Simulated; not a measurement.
Input and command of a plane-wave DFT calculation:

```yaml
crystal:
  lattice:
    - [4.3139984447, 0.0, 0.0]
    - [-2.1569992223, 3.736032245, 0.0]
    - [0.0, 0.0, 5.512]
  atoms:
    - { symbol: Sn, position: [0.3333333333, 0.6666666667, 0.25] }
    - { symbol: Sn, position: [0.6666666667, 0.3333333333, 0.75] }
    - { symbol: Au, position: [0.0, 0.0, 0.0] }
    - { symbol: Au, position: [0.0, 0.0, 0.5] }
basis: {}
kpoints:
  mp_grid: { grid: [12, 12, 8] }
hamiltonian:
  xc: r2scan
  pseudopotentials: { kind: nc }
scf:
  occupations: { method: gaussian, width: 0.1 }
output:
  forces: true
  stress: true
  eigenvalues: true
```

```bash
dft run input.yaml --threads 1 --pin off --max-ram 2560MiB --backend cpu --events-out ev --progress --plain --runs-dir out
```

Processor: Arm Neoverse V1, 1 thread, on a host shared with other jobs.

Problem. Estimate time, memory and problem size.

Solution. About 4.1 min on 1 thread of Arm Neoverse V1 (shared host), peak memory 1.7 GiB. It solves 40 bands at 95 k points (the mesh reduced by symmetry) with about 8599 plane waves, in 9 SCF iterations.
